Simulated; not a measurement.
IrPt: equation of state with HSE06

IrPt:

```
Pt Ir
1.0
     1.39242    0.80392    4.49970
    -1.39242    0.80392    4.49970
     0.00000   -1.60783    4.49970
Pt Ir
1 1
Direct
  0.50000 0.50000 0.50000
  0.00000 0.00000 0.00000
```

The cell comes from a database or a generator and needn't be the stable form of this composition.

```
Program             : unnamed code
Task                : equation of state
Functional          : HSE06
Potentials or basis : built-in PAW
Cutoff              : 420 eV
Density cutoff      : 1680 eV
k mesh              : 6 × 6 × 6
Occupations         : fermi-dirac, width 0.05 eV
Spin                : no spin polarisation
```

* Equilibrium volume: 14.50 Å³/atom
* Bulk modulus at fixed shape and positions: 339 GPa
* Pressure derivative of the bulk modulus: 5.3

Energy against volume, from the lowest point:
| volume (Å³/atom) | energy (meV/atom) |
| --- | --- |
| 14.204 | 6.74 |
| 14.506 | 0.00 |
| 14.809 | 6.57 |
| 15.111 | 24.78 |
| 15.413 | 53.19 |
| 15.715 | 90.53 |
| 16.017 | 135.65 |

All runs of the series together: 3.1 min on 2 threads of AMD EPYC 7R13 Processor (Zen 3) (shared host).

Caveat: the k mesh is coarse (spacing up to 0.44 Å⁻¹), so the values aren't converged, least of all with exact exchange; the cell was scaled at fixed shape and fractional positions, which overstates the stiffness of a crystal with free parameters, most of all of layers and chains; the PAW data sets were made with another functional, which shifts forces and pressure a little. Spin-orbit coupling is left out, which matters for the levels of Ir, Pt.
